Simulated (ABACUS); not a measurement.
**HgF under changes of volume**

One of the cells (17.886 Å³/atom); the others are scaled copies at fixed shape and fractional positions:

```
CELL_PARAMETERS angstrom
-1.81772 1.81772 5.41342
1.81772 -1.81772 5.41342
1.81772 1.81772 -5.41342
ATOMIC_POSITIONS crystal
Hg 0.88900 0.88900 0.00000
Hg 0.11100 0.11100 0.00000
F 0.67700 0.67700 0.00000
F 0.32300 0.32300 0.00000
```

```yaml
Program: ABACUS 3.10.1
Functional: PBE
Potentials_or_basis: PseudoDojo NC SR 0.4.1 PBE standard
Cutoff: 1143 eV
Density_cutoff: 4572 eV
Basis: plane waves
k_mesh: 10 × 10 × 10
Occupations: fermi-dirac, width 0.05 eV
Spin: no spin polarisation
```

```csv
volume (Å³/atom),energy over the lowest point (meV/atom),pressure (GPa),gap on the mesh (eV),largest force (eV/Å)
17.156,?,?,?,?
17.521,31.61,7.3,1.44,2.924
17.886,17.19,5.4,1.40,2.727
18.252,6.81,3.7,1.36,2.546
18.617,0.00,2.3,1.32,2.378
```

Problem. What does the run at 17.156 Å³/atom give?

Solution. Energy over the lowest point 50.55 meV/atom; pressure 9.4 GPa; gap on the mesh 1.48 eV; largest force 3.137 eV/Å.

Worked out: A Birch-Murnaghan fit of order 2 (a polynomial in V^(-2/3)) to the other rows has no minimum within the range. It gives 50.38 meV/atom at 17.156 Å³/atom, against the run's 50.55, and -dE/dV = 9.3 GPa, against 9.4. A straight line through the other rows of the gap, of slope -1.98 eV per unit of ln V, extrapolates to 1.48 eV, against the run's 1.48.

Energies are extrapolated to zero smearing.

Caveats: spin-orbit coupling is left out, which moves the levels of the heavy elements; forces of over 1 eV/Å show positions far from the minimum, so gaps and moduli don't describe the material at rest.

A mesh can miss the band edges.

Timing: 5 timed runs behind this (PBE equation of state; inputs of 4 atoms) needed 4.7 to 5.6 min of wall time each (median 5.4 min), on 4 MPI ranks of Intel Xeon Platinum 8259CL (Skylake/Cascade Lake). Launch command: `OMP_NUM_THREADS=1 mpirun -np 4 abacus > log`. The hosts were shared with other jobs.
